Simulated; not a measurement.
**HfNCl: short molecular dynamics**

This session takes HfNCl and sets out to run short molecular dynamics at set temperatures.

Method: DFT PBE+D3(BJ), scalar-relativistic, plane waves, PAW.

## (1) The starting structure

It takes space group R-3m (No. 166, trigonal). Conventional cell: a = 3.565 Å, b = 3.565 Å, c = 28.569 Å, α = 90.00°, β = 90.00°, γ = 120.00°. Hf (site symmetry 3m) is surrounded by 4 N at 2.11 to 2.15 Å and 3 Cl at 2.74 Å. Around N (site symmetry 3m) lie 4 Hf at 2.11 to 2.15 Å. Around Cl (site symmetry 3m) lie 3 Hf at 2.74 Å.

As a file:

```cif
data_structure
_symmetry_space_group_name_H-M 'R-3m:H'
_symmetry_Int_Tables_number 166
_cell_length_a 3.5646
_cell_length_b 3.5646
_cell_length_c 28.5695
_cell_angle_alpha 90.000
_cell_angle_beta 90.000
_cell_angle_gamma 120.000
_cell_volume 314.38
loop_
_atom_site_label
_atom_site_type_symbol
_atom_site_symmetry_multiplicity
_atom_site_Wyckoff_symbol
_atom_site_fract_x
_atom_site_fract_y
_atom_site_fract_z
_atom_site_occupancy
Hf1 Hf 6 c 0.00000 0.00000 0.87876 1
N1 N 6 c 0.00000 0.00000 0.80344 1
Cl1 Cl 6 c 0.66667 0.33333 0.94193 1
```

It goes back to an entry of the Materials Project.

The cell is taken as given, not relaxed at this level.

## (2) The perfect supercell on the trajectory's mesh

input.yaml

```yaml
crystal:
  lattice:
    - [0.0, -6.1740456129, 0.0]
    - [5.3468803449, -3.0870228064, 0.0]
    - [0.0, -2.0580152043, 9.5231578063]
  atoms:
    - { symbol: Hf, position: [0.7879031967, 0.6666666667, 0.63629041] }
    - { symbol: Hf, position: [0.4545698633, 0.3333333333, 0.63629041] }
    - { symbol: Hf, position: [0.12123653, 1.0, 0.63629041] }
    - { symbol: Hf, position: [0.5454301367, 0.6666666667, 0.36370959] }
    - { symbol: Hf, position: [0.2120968033, 0.3333333333, 0.36370959] }
    - { symbol: Hf, position: [0.87876347, 1.0, 0.36370959] }
    - { symbol: "N", position: [0.8632251267, 0.6666666667, 0.41032462] }
    - { symbol: "N", position: [0.5298917933, 0.3333333333, 0.41032462] }
    - { symbol: "N", position: [0.19655846, 1.0, 0.41032462] }
    - { symbol: "N", position: [0.4701082067, 0.6666666667, 0.58967538] }
    - { symbol: "N", position: [0.1367748733, 0.3333333333, 0.58967538] }
    - { symbol: "N", position: [0.80344154, 1.0, 0.58967538] }
    - { symbol: Cl, position: [0.0580681167, 0.6666666667, 0.82579565] }
    - { symbol: Cl, position: [0.7247347833, 0.3333333333, 0.82579565] }
    - { symbol: Cl, position: [0.39140145, 0.0, 0.82579565] }
    - { symbol: Cl, position: [0.2752652167, 0.6666666667, 0.17420435] }
    - { symbol: Cl, position: [0.9419318833, 0.3333333333, 0.17420435] }
    - { symbol: Cl, position: [0.60859855, 1.0, 0.17420435] }
  symmetry: { detect: false }
basis:
  ecutwfc: 420
kpoints:
  mp_grid: { grid: [2, 2, 1], shift: [0.5, 0.5, 0.0] }
hamiltonian:
  xc: pbe
  dispersion: d3bj
scf:
  occupations: { method: gaussian, width: 0.1 }
output:
  forces: true
  stress: true
  eigenvalues: true
```

Command:

```
$ dft run input.yaml --threads 4 --pin off --max-ram 5120MiB --backend cpu --events-out ev --progress --plain --runs-dir out
```

Log, shortened:

```text
Warning: RAYON_NUM_THREADS=4 ignored (pool sized by the plan → 4); use --threads N
[...]
Pseudopotentials: kind: paw
Pseudopotential: Hf, paw, valence charge 26, recommended cutoff 420 eV (normal), Hf.paw
Pseudopotential: N, paw, valence charge 5, recommended cutoff 420 eV (normal), N.paw
Pseudopotential: Cl, paw, valence charge 7, recommended cutoff 420 eV (normal), Cl.paw
Functional definition: PBE
[...]
Crystal: 18 atoms, lattice volume = 314.377 Å³
Basis set: ecut = 420 eV, 6143 PW (Γ), exchange–correlation on 90×90×144 points (8 copies of the dense FFT grid, shifted against one another)
Bands: 137, of which v1, the nominal top of the filled ones, is band 114 counted from 1 (113 counted from 0)
Symmetry: 1 space group operations
k-points: 2 of 4 (time reversal used)
[...]
SCF iter   1: F=—  HF=-103146.598104 eV  |F-HF|=—  |Δ(HF+E_count)|=         —  Δρ=3.14e-3  dr2=7.87e-2  ethr=1.77e-3  ⟨swp⟩=6.0  Hψ=920  notcnv=0
[...]
SCF iter   9: F=-103146.584778 eV  HF=-103146.584778 eV  |F-HF|=5.27e-9  |Δ(HF+E_count)|=   2.51e-7  Δρ=1.51e-6  dr2=1.09e-8  ethr=4.39e-11  ⟨swp⟩=10.5  Hψ=1129  notcnv=0
[...]
SCF converged after 9 iterations
Free energy (F): -103146.584778 eV
[...]
E sigma→0 (E₀):  -103146.584778 eV
Fermi energy:    11.559640 eV
[...]
--- Forces (eV/Å), atoms counted from 1 ---
  atom   1  Hf     0.01718660     0.00206947     0.19893749
  atom   2  Hf     0.01723367     0.00200732     0.19888767
  atom   3  Hf     0.01715897     0.00199917     0.19894347
  atom   4  Hf    -0.01724457    -0.00200622    -0.19889291
  atom   5  Hf    -0.01718397    -0.00207931    -0.19892804
  atom   6  Hf    -0.01715142    -0.00198969    -0.19893951
  atom   7  N     -0.00047433     0.00523748    -0.05368076
  atom   8  N     -0.00046393     0.00523326    -0.05367130
[...]
--- Stress (GPa, compression-positive) ---
        1.151541       0.011599       0.024226
        0.011599       1.181333      -0.074565
        0.024226      -0.074565       0.883843
  P = ⅓ Tr σ = 1.0722 GPa (10.722 kbar)
--- Band table (eV) ---
[...]
```

Run time: 5.8 s. Hardware: 4 threads of Arm Neoverse N1, shared host; peak memory 0.74 GiB.

## (3) Molecular dynamics, 450 K

38 steps of 2 fs with a Nosé–Hoover thermostat, velocities drawn for 450 K, at 1.01 times the reference volume.

Changes to input.yaml since step 2:

```diff
@@ -2,5 +2,5 @@
   lattice:
-    - [0.0, -6.1740456129, 0.0]
-    - [5.3468803449, -3.0870228064, 0.0]
-    - [0.0, -2.0580152043, 9.5231578063]
+    - [0.0, -6.194557543, 0.0]
+    - [5.3646441974, -3.0972787715, 0.0]
+    - [0.0, -2.0648525143, 9.5547964367]
   atoms:
@@ -24,3 +24,2 @@
     - { symbol: Cl, position: [0.60859855, 1.0, 0.17420435] }
-  symmetry: { detect: false }
 basis:
@@ -33,3 +32,5 @@
 scf:
-  occupations: { method: gaussian, width: 0.1 }
+  occupations: { method: fermi_dirac, width: 0.0388 }
+  lower_state_search: "off"
+  convergence: { dr2_threshold: 1.0e-07 }
 output:
@@ -37,2 +38,8 @@
   stress: true
-  eigenvalues: true
+md:
+  timestep: 2.0
+  n_steps: 38
+  ensemble: nvt_nose_hoover
+  temperature: 450.0
+  initial_velocities: maxwell_boltzmann
+  seed: 46176
```

Command:

```
$ dft run input.yaml --threads 4 --pin off --max-ram 5120MiB --backend cpu --events-out ev --progress --plain --runs-dir out
```

Log, shortened:

```text
Warning: md: disabling space-group detection — thermal motion breaks the input geometry's symmetry, so no spatial operation reduces the k-mesh or symmetrises the density; time reversal is kept, so that k and −k are solved as one point where they differ and the mesh holds both, and exact [...]
Warning: output.stress: scf.convergence.dr2_threshold = 1e-7 eV (the SCF's general default) is looser than the 1.8e-9 eV advised for a printed stress (1e-10 eV for each atom of the cell: 18). What an SCF threshold leaves in a stress goes as its square root, and in the free energy as the [...]
Warning: RAYON_NUM_THREADS=4 ignored (pool sized by the plan → 4); use --threads N
[...]
[... 5 set-up lines as earlier in the session ...]
[...]
Crystal: 18 atoms, lattice volume = 317.521 Å³
Basis set: ecut = 420 eV, 6219 PW (Γ), exchange–correlation on 90×90×144 points (8 copies of the dense FFT grid, shifted against one another)
Bands: 137, of which v1, the nominal top of the filled ones, is band 114 counted from 1 (113 counted from 0)
[... 1 set-up line as earlier in the session ...]
k-points: 2 of 4 (time reversal used)
[...]
SCF iter   1: F=—  HF=-103146.604666 eV  |F-HF|=—  |Δ(HF+E_count)|=         —  Δρ=3.10e-3  dr2=7.55e-2  ethr=1.77e-3  ⟨swp⟩=6.0  Hψ=891  notcnv=0  defer=14
[...]
md step     0: t =     0.00 fs  T =   450.0 K  F+E_penalty+E_count = -103146.59211436 eV  E_kin = 0.988839 eV  conserved = -103145.60327537 eV  P_inst = 0.0738 GPa  (9 SCF iters)
[...]
md step     1: t =     2.00 fs  T =   441.6 K  F+E_penalty+E_count = -103146.57334218 eV  E_kin = 0.970366 eV  conserved = -103145.60297784 eV  P_inst = -0.0384 GPa  (8 SCF iters, 3 dispersion substeps)
[...]
SCF iter   6: F=—  HF=-103146.516588 eV  |F-HF|=—  |Δ(HF+E_count)|=   5.35e-7  Δρ=1.30e-5  dr2=6.76e-7  ethr=1.39e-9  ⟨swp⟩=2.0  Hψ=494  notcnv=0
```

## (4) The log goes on: dynamics (nvt_nose_hoover) at 450 K, volume x 1.01

Output, continued, shortened:

```text
SCF iter   7: F=—  HF=-103146.516588 eV  |F-HF|=—  |Δ(HF+E_count)|=   2.31e-7  Δρ=4.28e-6  dr2=1.03e-7  ethr=2.97e-10  ⟨swp⟩=2.0  Hψ=502  notcnv=0
[...]
md step     2: t =     4.00 fs  T =   416.1 K  F+E_penalty+E_count = -103146.51658806 eV  E_kin = 0.914336 eV  conserved = -103145.60227314 eV  P_inst = -0.1176 GPa  (8 SCF iters, 3 dispersion substeps)
[...]
md step    11: t =    22.00 fs  T =   248.3 K  F+E_penalty+E_count = -103146.14087782 eV  E_kin = 0.545628 eV  conserved = -103145.60091704 eV  P_inst = -0.7453 GPa  (4 SCF iters, 3 dispersion substeps)
[...]
md step    20: t =    40.00 fs  T =   173.1 K  F+E_penalty+E_count = -103145.95517275 eV  E_kin = 0.380312 eV  conserved = -103145.60005455 eV  P_inst = -1.4857 GPa  (7 SCF iters, 3 dispersion substeps)
[...]
Free energy (F): -103146.046174 eV
[...]
E sigma→0 (E₀):  -103146.046174 eV
Fermi energy:    11.464069 eV
[...]
--- Forces (eV/Å), atoms counted from 1 ---
  atom   1  Hf     0.04583131     0.32233189     0.19077183
  atom   2  Hf     0.58654279    -0.48443640    -0.71651885
  atom   3  Hf     0.88886909     0.50915651    -0.26043372
  atom   4  Hf     0.30978890    -0.02172265     0.62138569
  atom   5  Hf     0.37205247    -0.42097339     1.23124534
  atom   6  Hf     0.39802085    -0.47221553    -0.22457588
  atom   7  N     -1.17856125     0.16791449     0.11687244
  atom   8  N     -0.00619631     0.60001360    -0.27399736
[...]
--- Stress (GPa, compression-positive) ---
       -1.402093       0.053381       0.367437
        0.053381      -2.072533      -1.110459
        0.367437      -1.110459      -3.457234
  P = ⅓ Tr σ = -2.3106 GPa (-23.106 kbar)
--- MD trajectory: 38 steps, t = 0.0 → 76.0 fs ---
  final state: T = 247.5 K   F+E_penalty+E_count = -103146.04617389 eV   E_kin = 0.543856 eV
  conserved energy: peak-to-peak 4.505e-3 eV (2.503e-4 eV/atom) over 76.0 fs
```

Wall time 2.7 min (4 threads of Arm Neoverse N1, shared host); peak memory 0.79 GiB.

## (5) Along the run

Every 2 steps (energy changes from step 0; pressure with its kinetic part):

```csv
time (fs),T (K),potential (meV/atom),conserved (meV/atom),pressure (GPa)
0.0,450,0.0,0.00,0.1
4.0,416,4.2,0.06,-0.1
8.0,335,14.2,0.16,-0.2
12.0,260,23.5,0.24,-0.3
16.0,228,27.4,0.24,-0.4
20.0,238,26.3,0.17,-0.6
24.0,256,24.2,0.10,-0.9
28.0,253,24.8,0.10,-1.1
32.0,224,28.5,0.15,-1.2
36.0,192,32.9,0.19,-1.4
40.0,173,35.4,0.18,-1.5
44.0,166,36.5,0.14,-1.6
48.0,153,38.4,0.12,-1.6
52.0,125,42.1,0.16,-1.6
56.0,99,45.7,0.21,-1.6
60.0,99,46.0,0.23,-1.7
64.0,136,41.8,0.20,-1.8
68.0,191,35.5,0.13,-2.0
72.0,234,31.0,0.11,-2.1
76.0,248,30.3,0.13,-2.1
```

Frames as positions (Å) and forces (eV/Å):

```xyz
18
Lattice="0.000 -6.195 0.000 5.365 -3.097 0.000 0.000 -2.065 9.555" Properties=species:S:1:pos:R:3:forces:R:3 pbc="T T T" time_fs=50.0 T_K=140
Hf    3.621   -8.327    6.053   -1.110    1.313    0.139
Hf    1.770   -5.152    6.168    0.504    0.203   -0.746
Hf    5.346   -5.214    6.099   -0.698    0.913   -0.142
Hf    3.581   -6.213    3.432   -0.526    0.381    0.383
Hf    1.798   -3.092    3.391   -0.888   -0.040    0.507
Hf    5.371   -9.273    3.510    0.399   -0.274   -0.519
N     3.528   -8.335    3.881    0.972    0.580    0.274
N     1.827   -5.070    3.976   -0.281   -0.774   -0.380
N     5.328   -5.154    3.897    0.295   -0.103   -0.208
N     3.536   -6.250    5.575    0.251    0.135    0.820
N     1.722   -2.998    5.724    0.973   -1.195   -0.355
N     5.401   -9.299    5.629    0.156   -0.105    0.020
Cl    3.625   -3.874    7.922   -0.245   -0.961    0.114
Cl    1.756   -6.945    8.051    0.025   -0.437   -0.344
Cl   -0.121   -4.117    7.933    0.248    0.277   -0.150
Cl    3.530   -4.109    1.602    0.145   -0.186    0.087
Cl    1.835   -7.198    1.558   -0.166   -0.048    0.512
Cl    5.374   -7.330    1.653   -0.055    0.320   -0.010
18
Lattice="0.000 -6.195 0.000 5.365 -3.097 0.000 0.000 -2.065 9.555" Properties=species:S:1:pos:R:3:forces:R:3 pbc="T T T" time_fs=76.0 T_K=248
Hf    3.602   -8.304    6.055    0.046    0.322    0.191
Hf    1.783   -5.153    6.187    0.587   -0.484   -0.717
Hf    5.334   -5.214    6.103    0.889    0.509   -0.260
Hf    3.565   -6.198    3.425    0.310   -0.022    0.621
Hf    1.785   -3.100    3.366    0.372   -0.421    1.231
Hf    5.395   -9.284    3.496    0.398   -0.472   -0.225
N     3.642   -8.288    3.896   -1.179    0.168    0.117
N     1.816   -5.174    3.942   -0.006    0.600   -0.274
N     5.380   -5.183    3.860   -0.043   -0.139    0.361
N     3.603   -6.230    5.646   -0.642    0.256   -0.166
N     1.808   -3.133    5.708   -0.430    0.881   -0.626
N     5.438   -9.330    5.647   -0.843    0.057    0.068
Cl    3.596   -3.951    7.986    0.007   -0.424   -0.294
Cl    1.736   -6.923    8.046    0.129   -0.747   -0.133
Cl   -0.099   -4.041    7.922    0.259   -0.111    0.089
Cl    3.544   -4.130    1.612    0.086   -0.090    0.035
Cl    1.832   -7.220    1.617   -0.054   -0.108    0.030
Cl    5.369   -7.302    1.630    0.115    0.225   -0.049
```

Pair distribution functions g(r) over the second half, up to half the cell's height:

```csv
r (Å),Hf-N,Cl-Hf,N-N
1.85,0.0,0.0,0.0
1.95,0.6,0.0,0.0
2.05,11.9,0.0,0.0
2.15,19.9,0.0,0.0
2.25,3.7,0.0,0.0
2.35,1.1,0.0,0.0
2.45,0.0,0.0,0.0
2.55,0.0,1.5,0.7
```

## (6) Summary of results

| quantity | value |
| --- | --- |
| mean temperature, second half (450 K run) | 161 K, spread 47 K |
| mean pressure, second half (450 K run) | -1.7 GPa |
| mean potential energy above the perfect cell (450 K run) | 38 meV/atom |
| mean square move, first to last frame (450 K run) | Cl 0.03, Hf 0.01, N 0.01 Å² |
| largest change of the conserved energy (450 K run) | 0.25 meV/atom |

In words: Over the second half of the 450 K run the temperature averages 161 K, with a standard deviation of 47 K. The conserved energy moves by 0.25 meV/atom, 0.4 % of the kinetic energy at the starting temperature, which is small. Among the stored frames no atom gets farther than 0.3 Å from its first place (drift of the whole removed), against a shortest distance of 2.11 Å, so within this short run the atoms stay near their sites. The trajectories are far too short for converged averages. Spin-orbit coupling is left out, which matters for the bands of Hf.
